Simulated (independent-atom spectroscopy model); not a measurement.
Simulated primary fluorescence of a thick homogeneous sample (Sherman equation, xraylib cascade cross sections); no secondary enhancement or detector response. Only a fixed set of main lines is modelled (Kα, Kβ; from Sc Lℓ, Lη, Lα, Lβ1-4,6,15, Lγ1-3; from Gd Mα and Mβ, which are rough), and Siegbahn partners within 80 eV are merged at their weighted mean. Lines under 1 keV or 0.3 % are left out. Conditions: 40 keV photons, incidence 45°, take-off 45° from the surface.

Question: Which composition gives this spectrum?

| energy (keV) | relative intensity |
| --- | --- |
| 2.121 | 0.49 |
| 2.203 | 0.31 |
| 4.465 | 0.50 |
| 4.827 | 0.31 |
| 8.494 | 0.94 |
| 9.628 | 2.5 |
| 9.713 | 22.9 |
| 10.309 | 0.43 |
| 11.160 | 0.43 |
| 11.205 | 3.2 |
| 11.443 | 20.3 |
| 11.583 | 7.1 |
| 11.610 | 4.0 |
| 13.382 | 2.9 |
| 13.709 | 0.65 |
| 13.807 | 0.62 |
| 31.817 | 53.2 |
| 32.194 | 100.0 |
| 36.353 | 35.1 |
| 37.257 | 7.7 |

A. BaAu₅
B. Ba₃Au₂
C. BaAu
D. BaAu₂

Answer: A. Assignments: 2.121 Au Mα1,2, 2.203 Au Mβ, 4.465 Ba Lα1,2, 4.827 Ba Lβ1, 8.494 Au Lℓ, 9.628 Au Lα2, 9.713 Au Lα1, 10.309 Au Lη, 11.160 Au Lβ6, 11.205 Au Lβ4, 11.443 Au Lβ1, 11.583 Au Lβ2,15, 11.610 Au Lβ3, 13.382 Au Lγ1, 13.709 Au Lγ2, 13.807 Au Lγ3, 31.817 Ba Kα2, 32.194 Ba Kα1, 36.353 Ba Kβ1,3, 37.257 Ba Kβ2. In a thick sample the intensity ratios also depend on absorption in the matrix, so the composition follows only by matching a full calculation.
